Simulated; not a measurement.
The system is MnRh.

```
CELL_PARAMETERS angstrom
2.77893 0.00000 0.00000
0.00000 2.77893 0.00000
0.00000 0.00000 3.56000
ATOMIC_POSITIONS crystal
Rh 0.50000 0.50000 0.50000
Mn 0.00000 0.00000 0.00000
```

Program: an electronic-structure code. Alike in all runs: task band structure; potentials or basis all-electron LAPW, scalar-relativistic; spin collinear, ferromagnetic start; cell as given; k mesh 7 × 7 × 6; cutoff (eV) 273; smearing fermi-dirac 0.05 eV; basis error allowed 0.001 eV/atom.

Q: Order these runs on this cell by their pressure, lowest first.
A. level PBE
B. level LDA
C. level RPBE
D. level BLYP
E. level revPBE

A: B (-17.6 GPa), A (-0.4 GPa), E (3.9 GPa), C (5.4 GPa), D (7.5 GPa).

Caveats: the k mesh is thin for a metal, which can move the energy by tens of meV per atom.

Timing: 5 timed runs behind this (inputs of 2 atoms) took 44 to 98 s of wall time each (median 46 s), on 2 threads of AMD EPYC (Zen 3). The hosts were shared with other jobs. The program was a development build.
